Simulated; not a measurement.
## P2W: distorted cells

Method: DFT PBEsol, scalar-relativistic, plane waves, PAW.

Settings: cutoff 420 eV, Γ-centred mesh 12×12×6 on the computed 6-atom cell, Gaussian smearing of 0.10 eV; no spin polarisation.

Reference cell:

```xyz
6
Lattice="4.2500 -1.5840 0.0000 4.2500 1.5840 0.0000 -3.6613 0.0000 6.5066" Properties=species:S:1:pos:R:3 pbc="T T T"
P     1.0848    0.0000    0.1568
P     3.7539    0.0000    6.3498
P     3.6370    0.0000    2.5818
P     1.2017    0.0000    3.9248
W     6.0807    0.0000    1.9097
W    -1.2420    0.0000    4.5969
```

Each variant moves atoms of this cell by the vectors given, if any (Å), and then applies a symmetric strain (tensor components, Cartesian axes). The reference cell isn't relaxed at this level. Energies are per atom at zero smearing, counted from the lowest variant. Pressure is positive in compression.

1. strain (xx yy zz yz xz xy, %) 1.68 3.02 1.36 0.00 -0.09 0.00; moves: P1 (-0.211, 0.000, -0.055); P2 (0.211, 0.000, 0.055); P3 (-0.072, 0.000, -0.114); P4 (0.072, 0.000, 0.114); W5 (-0.020, 0.000, -0.040); W6 (0.020, 0.000, 0.040)
2. strain (xx yy zz yz xz xy, %) -3.89 -6.48 0.81 0.00 -0.66 0.00; moves: P1 (-0.058, 0.025, -0.047); P2 (0.058, 0.025, 0.047); P3 (-0.028, -0.043, 0.004); P4 (0.028, -0.043, -0.004); W5 (0.022, 0.018, -0.034); W6 (-0.022, 0.018, 0.034)
3. strain (xx yy zz yz xz xy, %) -8.22 -2.30 -1.37 0.00 -6.00 0.00; moves: P1 (0.241, 0.000, 0.189); P2 (-0.241, 0.000, -0.189); P3 (0.264, 0.000, 0.000); P4 (-0.264, 0.000, 0.000); W5 (-0.018, 0.000, 0.154); W6 (0.018, 0.000, -0.154)
4. strain (xx yy zz yz xz xy, %) -2.21 0.53 -2.73 0.00 -1.96 0.00; moves: P1 (0.037, 0.000, 0.059); P2 (-0.080, 0.000, 0.033); P3 (0.032, 0.000, -0.132); P4 (0.208, 0.000, 0.040); W5 (0.043, 0.000, 0.007); W6 (-0.239, 0.000, -0.007)
5. strain (xx yy zz yz xz xy, %) -1.01 -1.25 -1.04 0.00 1.00 0.00; moves: P1 (-0.190, 0.000, 0.063); P2 (0.190, 0.000, -0.063); P3 (0.242, 0.000, -0.219); P4 (-0.242, 0.000, 0.219); W5 (-0.021, 0.000, 0.202); W6 (0.021, 0.000, -0.202)
6. strain (xx yy zz yz xz xy, %) -5.22 -7.05 1.86 0.00 -6.00 0.00; moves: P1 (-0.048, 0.000, -0.033); P2 (0.048, 0.000, 0.033); P3 (-0.045, 0.000, -0.040); P4 (0.045, 0.000, 0.040); W5 (0.055, 0.000, 0.027); W6 (-0.055, 0.000, -0.027)
7. strain (xx yy zz yz xz xy, %) 3.66 5.39 4.12 0.00 -0.83 0.00; moves: P1 (0.045, 0.000, -0.095); P2 (-0.045, 0.000, 0.095); P3 (-0.125, 0.000, -0.062); P4 (0.125, 0.000, 0.062); W5 (0.011, 0.000, 0.192); W6 (-0.011, 0.000, -0.192)
8. strain (xx yy zz yz xz xy, %) 0.96 1.21 0.94 -0.56 0.06 -1.00; moves: P1 (-0.045, -0.071, 0.128); P2 (0.045, 0.071, -0.128); P3 (0.090, 0.139, 0.127); P4 (-0.090, -0.139, -0.127); W5 (0.018, 0.006, -0.001); W6 (-0.018, -0.006, 0.001)
9. strain (xx yy zz yz xz xy, %) 2.73 5.99 -1.64 0.00 -1.36 0.00; moves: P1 (0.034, 0.000, -0.175); P2 (-0.034, 0.000, 0.175); P3 (0.105, 0.000, 0.017); P4 (-0.105, 0.000, -0.017); W5 (0.353, 0.000, -0.139); W6 (-0.353, 0.000, 0.139)
10. strain (xx yy zz yz xz xy, %) 4.04 8.91 1.78 0.00 0.46 0.00; moves: P1 (-0.046, 0.000, 0.040); P2 (-0.128, 0.000, -0.094); P3 (-0.257, 0.000, 0.031); P4 (0.073, 0.000, 0.219); W5 (0.385, 0.000, 0.073); W6 (-0.027, 0.000, -0.268)
11. strain (xx yy zz yz xz xy, %) 2.78 2.02 -0.60 0.00 0.30 0.00; moves: P1 (-0.001, 0.000, 0.071); P2 (0.001, 0.000, -0.071); P3 (0.264, 0.000, -0.148); P4 (-0.264, 0.000, 0.148); W5 (0.128, 0.000, 0.273); W6 (-0.128, 0.000, -0.273)

```
result  ΔE (meV/atom) P (GPa) largest force (eV/Å)
     A          322.0    35.75                  5.33
     B          271.3    24.00                  9.36
     C          403.8    -2.04                  6.85
     D           43.4    23.66                  2.96
     E            0.0    -6.29                  1.91
     F          792.1    11.79                 12.25
     G          217.7   -15.07                  3.06
     H          787.6    48.86                  6.58
     I          607.6    16.14                  9.67
     J          540.0    -3.37                  7.54
     K          300.9    -4.91                 12.30
```

Problem. Which variant gave which result?

Solution. A is 6, B is 4, C is 11, D is 2, E is 8, F is 9, G is 7, H is 3, I is 5, J is 10, K is 1.

Spin–orbit coupling is left out, which can shift energies with elements as heavy as these.

Run times: 11 timed runs behind this (PBEsol single point; inputs of 6 atoms) needed 28 to 71 s of wall time each (median 41 s), on one thread (processor not recorded). The program was a development build.
